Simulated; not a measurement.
# A sheet of P under strain

A free-standing layer, 4 atoms in a cell of 3.296 × 4.439 Å at 90° (Pmna), 2.12 Å between its outer nuclei. The program: PBE+D3(BJ), PAW, 420 eV, 10×8×1 mesh. It is strained by x per cent equally along both axes, atoms relaxed; y is the tensile stress along x per length. The small cell can't ripple, as a free sheet would under compression.

| x (%) | y (N/m) |
| --- | --- |
| -4.0 | -6.23 |
| -2.0 | -2.84 |
| 0.0 | 0.01 |
| 2.0 | ? |
| 4.0 | 4.29 |
| 7.0 | 6.45 |

Question: Fit y = c1 x + c2 x² to the other rows, give the stiffness, and predict the missing row.

Answer: Least squares on the rows shown. y = 1.320 x − 0.05751 x². The stiffness C11 + C12 is 100 c1 = 132 N/m, and the parabola would peak at x = 11 %, far outside the rows, so that is no strength. At x = 2.0 the fit asked for gives 2.41 N/m. The run gave 2.37 N/m, so the fit is 0.04 N/m too high, within twice the rms miss on the fitted rows (0.04 N/m).

Time and hardware: 7 of the runs behind this (inputs of 4 atoms) needed 58 s to 1.7 min of wall time each (median 72 s), on one thread of various Intel Xeon processors. The hosts were shared, so the times are rough. The program was a development build.
